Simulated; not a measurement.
# BaSi2 (P-3m1): further runs

Runs on BaSi2. Level: PBEsol. Tasks: phonons, elastic constants.

Everything below comes from runs of the program. Logs are shortened: lines on timing, memory, paths and dates and some standing lists are left out, and cuts for length are marked.

## 1. The structure

It takes space group P-3m1 (No. 164, trigonal). The conventional cell has a = 4.062 Å, b = 4.062 Å, c = 5.409 Å, α = 90.00°, β = 90.00°, γ = 120.00°. Around Ba (site symmetry -3m) lie 6 Si at 3.33 Å. Si (site symmetry 3m) has 3 Si at 2.45 Å as nearest neighbours.

The cell is a database's computed one.

## 2. Phonons, PBEsol

input.yaml

```yaml
crystal:
  lattice:
    - [4.0620253061, 0.0, 0.0]
    - [-2.0310126531, 3.5178171059, 0.0]
    - [0.0, 0.0, 5.40910811]
  atoms:
    - { symbol: Ba, position: [0.0, 0.0, 0.0] }
    - { symbol: Si, position: [0.3333333333, 0.6666666667, 0.43576415] }
    - { symbol: Si, position: [0.6666666667, 0.3333333333, 0.56423585] }
hamiltonian:
  xc: pbesol
  pseudopotentials: { kind: paw }
kpoints:
  mp_grid: { grid: [6, 6, 4] }
scf:
  occupations: { method: fermi_dirac, width: 0.05 }
phonons:
  method: dfpt
```

Potentials or basis: built-in PAW.

Run with:

```bash
dft run input.yaml --threads 2 --pin off --max-ram 5632MiB --backend cpu --events-out ev --progress --plain --runs-dir out
```

Log:

```text
Warning: RAYON_NUM_THREADS=2 ignored (pool sized by the plan → 2); use --threads N
Engine: dft, x86_64-unknown-linux-gnu
Pseudopotentials: kind: paw
Pseudopotential: Ba, paw, valence charge 10, recommended cutoff 420 eV (normal), Ba.paw
Pseudopotential: Si, paw, valence charge 4, recommended cutoff 420 eV (normal), Si.paw
Functional definition: PBEsol
  exchange = pbesol_x
  correlation = pbesol_c
Crystal: 3 atoms, lattice volume = 77.293 Å³
Basis set: ecut = 420 eV, 1507 PW (Γ), exchange–correlation on 60×60×80 points (8 copies of the dense FFT grid, shifted against one another)
Bands: 13, of which v1, the nominal top of the filled ones, is band 9 counted from 1 (8 counted from 0)
Symmetry: 12 space group operations
k-points: 47 of 144 (irreducible under 2 space group operations, time reversal used)
Non-local potential: Ba, projectors of the file, l = 0: 3, l = 1: 2, l = 2: 2, l = 3: 2
Non-local potential: Si, projectors of the file, l = 0: 2, l = 1: 2, l = 2: 2
PAW form: soft (Blöchl's): semilocal exchange-correlation on the pseudo side does not see the compensation charge
PAW frozen core: Ba, regenerated for the run's functional, and the local potential with it (the file was generated under x = pbe(κ = 0.804, μ = 0.2195149727645171), c = pbe(β = 0.06672455060314922))
PAW frozen core: Si, regenerated for the run's functional, and the local potential with it (the file was generated under x = pbe(κ = 0.804, μ = 0.2195149727645171), c = pbe(β = 0.06672455060314922))
PAW one-centre angular grid: Ba, 194 points (default); XC on 64 Gauss nodes
PAW one-centre angular grid: Si, 110 points (default); XC on 64 Gauss nodes
Initial density: superposition of atomic densities (neutral atoms: chi_scale 0, normalization atom), corrected by the library's trained network
Initial wavefunctions: pseudopotential atomic-orbital guess
Functional: x = pbesol(κ = 0.804, μ = 0.12345679012345678), c = pbesol(β = 0.046)
SCF iter   1: F=—  HF=-7106.886300 eV  |F-HF|=—  |Δ(HF+E_count)|=         —  Δρ=3.88e-3  dr2=2.72e-2  ethr=1.77e-3  ⟨swp⟩=7.0  Hψ=4556  notcnv=0
preconditioner: auto → Kerker (q_TF=auto, 2.140 Å⁻¹)  [metal: Δε(μ)=0.080 eV  Ē_g=9.808 eV  σ=0.050 eV  W_gap=0.37  n_scr=20 (ndim 8)  ℏωp=16.9 eV  f_vac=0.000  D(μ)=1.16/eV (n_scr^D=2)]
SCF iter   2: F=—  HF=-7106.881254 eV  |F-HF|=—  |Δ(HF+E_count)|=   5.05e-3  Δρ=2.38e-3  dr2=1.06e-2  ethr=1.51e-4  ⟨swp⟩=1.4  Hψ=1007  notcnv=0
SCF iter   3: F=—  HF=-7106.878641 eV  |F-HF|=—  |Δ(HF+E_count)|=   2.61e-3  Δρ=2.86e-4  dr2=4.49e-5  ethr=5.88e-5  ⟨swp⟩=2.2  Hψ=882  notcnv=0
SCF iter   4: F=—  HF=-7106.878663 eV  |F-HF|=—  |Δ(HF+E_count)|=   2.20e-5  Δρ=1.03e-4  dr2=9.23e-6  ethr=2.50e-7  ⟨swp⟩=2.3  Hψ=923  notcnv=0
SCF iter   5: F=—  HF=-7106.878664 eV  |F-HF|=—  |Δ(HF+E_count)|=   6.84e-7  Δρ=1.72e-5  dr2=2.64e-7  ethr=5.13e-8  ⟨swp⟩=2.1  Hψ=734  notcnv=0
SCF iter   6: F=—  HF=-7106.878665 eV  |F-HF|=—  |Δ(HF+E_count)|=   1.47e-6  Δρ=2.46e-6  dr2=4.18e-9  ethr=1.47e-9  ⟨swp⟩=2.3  Hψ=819  notcnv=0
SCF iter   7: F=—  HF=-7106.878665 eV  |F-HF|=—  |Δ(HF+E_count)|=   3.14e-9  Δρ=4.23e-7  dr2=2.17e-10  ethr=2.32e-11  ⟨swp⟩=2.7  Hψ=1022  notcnv=0
SCF iter   8: F=-7106.878665 eV  HF=-7106.878665 eV  |F-HF|=9.09e-13  |Δ(HF+E_count)|=  2.55e-11  Δρ=8.09e-8  dr2=9.13e-12  ethr=1.00e-12  ⟨swp⟩=4.2  Hψ=3096  notcnv=0
SCF 1 converged in 8 iterations: F = -7106.878665 eV  dr2 = 9.13e-12
DFPT response loops at Γ: preconditioner auto → Kerker (q_TF=auto, 2.140 Å⁻¹) (partly filled bands, converged f_vac=0.000); β = 1.00, the filter's whole step (`scf.mixing.beta` (0.50) is not read by the response loops under this deck's `scf.mixing.preconditioner`; to damp them name `kerker` or `kerker_dos`, under which they read `scf.mixing.beta`, and type it under 1.00, their step now; both keys bind the ground state too); Broyden in place of MSR1
SCF converged after 8 iterations
Free energy (F): -7106.878665 eV
Harris-Foulkes:  -7106.878665 eV  (|F-HF|=9.09e-13)
Internal energy: -7106.869468 eV  (E = F + TS)
E sigma→0 (E₀):  -7106.874067 eV
Entropy (-TS):   -0.009197 eV (-3.066 meV/atom)
Fermi energy:    8.428980 eV
--- Per-component energies (eV) ---
  E_band       = -24.582388
  E_kinetic    = 248.244466
  E_local      = -295.902741  (includes V_loc(G=0)·N_el)
  E_nonlocal   = 109.756153
  E_hartree    = 92.153978
  E_xc         = -276.356970
  E_vxc        = -229.524270  (∫ρ·V_xc dr)
  E_paw        = -6137.914725  (= ΣΔE_a)
  E_vpaw       = -41.463973  (= ΣTr[D̂ρ^β])
  E_aug_tail   = 0.000011  (compensation charges beyond the density's cutoff)
  E_ewald      = -847.064194
  E_core_change = 0.214554  (= ΣΔE_core)
  E_smearing   = -0.009197  (= −TS)
  E_closure    = -0.000000  (closes the sum)
  Σ components = -7106.878665   (vs F -7106.878665, Δ=0.00e0)
--- Band table (eV; the first three rows and the last of 47) ---
  k-point 0: bands = ["-19.2971", "-4.7621", "-4.1313", "-4.1313", "-2.3259", "5.5350", "6.8424", "6.8424", "7.3169", "8.8378", "10.5578", "10.5578", "11.8114"]
  k-point 1: bands = ["-19.2958", "-4.9855", "-4.1283", "-4.1283", "-1.8608", "4.5635", "6.9335", "6.9335", "8.2766", "8.9684", "9.9154", "9.9154", "11.2495"]
  k-point 2: bands = ["-19.2944", "-5.1646", "-4.1254", "-4.1254", "-1.3954", "3.8376", "7.0376", "7.0376", "8.8741", "9.5025", "9.5025", "9.6564", "10.4441"]
  k-point 46: bands = ["-19.2001", "-4.9919", "-4.5836", "-4.4844", "-0.2813", "1.5869", "4.7764", "6.1278", "7.5441", "9.6154", "10.3827", "11.2878", "12.0370"]
--- Phonons (Γ-DFPT): 4 representative perturbations + reference, on 47 of 144 k-points (Σ response iterations 12) ---
  k mesh reduced under 2 symmetry operations, with k and −k counted as one. Each operation leaves every solved perturbation unchanged. A smaller set is not used because it would not reduce the number of displacements times k-points to solve
  ASR residual: 3.709e-5 → 0.000e0 eV/Å²; symmetrization residual: 3.056e-6 eV/Å²
  ASR residual per site (eV/Å²): 3.71e-5 2.24e-5 2.24e-5
  Γ frequencies (cm⁻¹): 0.00 0.00 0.00 130.58 130.58 148.65 216.76 381.00 381.00
  non-analytic LO–TO correction: not included (Born effective charges unavailable; polar crystals: no LO–TO splitting at Γ)
```

Run time: 4.3 s. Hardware: 2 threads of AMD EPYC 9R45 (Zen 5), shared host; peak memory 0.59 GiB.

Results:

```yaml
Free_energy: -7106.8787 eV
Band_gap_on_the_k_mesh: none (metal or under the smearing width)
Highest_phonon_frequency_at_Γ: 381 cm⁻¹
```

Levels at points of the mesh, in eV from the Fermi level:
```tsv
k point	band 6	band 7	band 8	band 9	band 10	band 11	band 12	band 13
(0.00, 0.00, 0.00)	-2.89	-1.59	-1.59	-1.11	0.41	2.13	2.13	3.38
(0.00, 0.00, -0.50)	-4.59	-1.39	-1.39	0.45	1.07	1.07	1.23	2.02
(0.00, -0.50, 0.00)	-7.32	-3.02	-2.60	-0.63	-0.04	1.25	2.22	3.92
(0.00, -0.50, -0.50)	-6.81	-2.95	-1.99	-1.65	0.63	2.22	2.38	4.51
(-0.50, 0.00, 0.00)	-7.32	-3.02	-2.60	-0.63	-0.04	1.25	2.22	3.92
(-0.50, 0.00, -0.50)	-6.81	-2.95	-1.99	-1.65	0.63	2.22	2.38	4.51
```

Phonon frequencies in cm⁻¹ (negative: imaginary):
```tsv
q point	frequencies
(0.000, 0.000, 0.000)	0 0 0 131 131 149 217 381 381
```

Caveat: the PAW data sets come from PBE, with cores solved anew for the run's functional, which leaves a small shift of forces and pressure. The run has no spin-orbit coupling, so splittings on Ba are missing.

## 3. Elastic constants, PBEsol

Changes to input.yaml since step 2:

```diff
@@ -16,3 +16,7 @@
   occupations: { method: fermi_dirac, width: 0.05 }
-phonons:
-  method: dfpt
+output:
+  forces: true
+  stress: true
+elastic:
+  mode: clamped_ion
+  stencil: two_point
```

Potentials or basis: built-in PAW.

Run with:

```bash
dft run input.yaml --threads 2 --pin off --max-ram 5632MiB --backend cpu --events-out ev --progress --plain --runs-dir out
```

Wall time 3.5 s (2 threads of AMD EPYC 9R45 (Zen 5), shared host); peak memory 0.45 GiB.

It converged, with:

```
Free energy            : -7106.8787 eV
Pressure               : -2.4 GPa
Largest force          : 0.102 eV/Å
Band gap on the k mesh : none (metal or under the smearing width)
Voigt bulk modulus     : 47 GPa
```

Forces on the atoms (eV/Å):
```
Ba   0.000  0.000  0.000
Si   0.000  0.000  0.102
Si   0.000  0.000 -0.102
```

Stress tensor (GPa, compression positive):
```
-1.84  0.00  0.00
 0.00 -1.84  0.00
 0.00  0.00 -3.64
```

Levels at points of the mesh, in eV from the Fermi level:
| k point | band 5 | band 6 | band 7 | band 8 | band 9 | band 10 | band 11 | band 12 | band 13 |
| --- | --- | --- | --- | --- | --- | --- | --- | --- | --- |
| (0.00, 0.00, 0.00) | -10.75 | -2.89 | -1.59 | -1.59 | -1.11 | 0.41 | 2.13 | 2.13 | 3.38 |
| (0.00, 0.00, -0.50) | -9.82 | -4.59 | -1.39 | -1.39 | 0.45 | 1.07 | 1.07 | 1.23 | 2.02 |
| (0.00, -0.50, 0.00) | -8.44 | -7.32 | -3.02 | -2.60 | -0.63 | -0.04 | 1.25 | 2.22 | 3.92 |
| (0.00, -0.50, -0.50) | -8.88 | -6.81 | -2.95 | -1.99 | -1.65 | 0.63 | 2.22 | 2.38 | 4.51 |

Elastic tensor in Voigt notation (GPa, ions clamped, in the Cartesian axes of the cell as first typed):
```
106  24  24 -20   0   0
 24 106  24  20   0   0
 22  22  70   0   0   0
-20  20   0  45   0   0
  0   0   0   0  45 -20
  0   0   0   0 -20  41
```

Caveat: elastic constants of metals need much finer meshes, so these are rough; the PAW data sets come from PBE, with cores solved anew for the run's functional, which leaves a small shift of forces and pressure. Spin-orbit coupling is left out, which matters for the levels of Ba.
